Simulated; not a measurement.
NaNiO2:

```
Ni Na O
1.0
     1.47259    0.85020    5.17285
    -1.47259    0.85020    5.17285
     0.00000   -1.70040    5.17285
Ni Na O
1 1 2
Direct
  0.00000 0.00000 0.00000
  0.50000 0.50000 0.50000
  0.73103 0.73103 0.73103
  0.26897 0.26897 0.26897
```

Measurements of this composition are mostly on another form, of space group No. 12.

Base run:

* Program: an electronic-structure code
* Functional: PBEsol
* Potentials or basis: built-in PAW
* Cutoff: 420 eV
* Density cutoff: 1680 eV
* k mesh: 10 × 10 × 10
* Occupations: fermi-dirac, width 0.05 eV
* Spin: collinear spin, ferromagnetic start
* Starting moments: [1.0, 0.0, 0.0, 0.0] μB
* Hubbard terms: Ni d U = 3 eV

Its results: band gap on the k mesh none (metal or under the smearing width); pressure 0.5 GPa; net moment 1.00 μB per cell; site moments Ni +0.97; Na +0.01; O -0.01 μB; largest force 0.077 eV/Å.

Problem. After a change of settings the same cell gave: band gap on the k mesh none (metal or under the smearing width); pressure 8.0 GPa; net moment 1.00 μB per cell; site moments Ni +1.41; Na +0.00; O -0.22 μB; largest force 0.673 eV/Å. Which change was it?
A. hubbard terms from Ni d U = 3 eV to Ni d U = 8 eV
B. hubbard terms from Ni d U = 3 eV to Ni d U = 5 eV
C. hubbard terms from Ni d U = 3 eV to none; hubbard projectors from ortho-atomic (the default) to none

Solution. A.

Caveats: the magnetic or orbital state may not be the lowest; a cell with one magnetic atom can't hold antiferromagnetic order, which such compounds often take; the PAW data sets come from PBE, with cores solved anew for the run's functional, which leaves a small shift of forces and pressure; the density of states is complete only up to the lowest level of the last band computed.

Not every run made on this cell is shown here.

Time and hardware: 7 timed runs behind this (inputs of 4 atoms) needed 45 s to 8.1 min of wall time each (median 54 s), on 2 threads of Arm Neoverse N1. Launch command: `dft run input.yaml --threads 2 --pin off --max-ram 5632MiB --backend cpu --events-out ev --progress --plain --runs-dir out`. The hosts were shared, and the program was a development build.
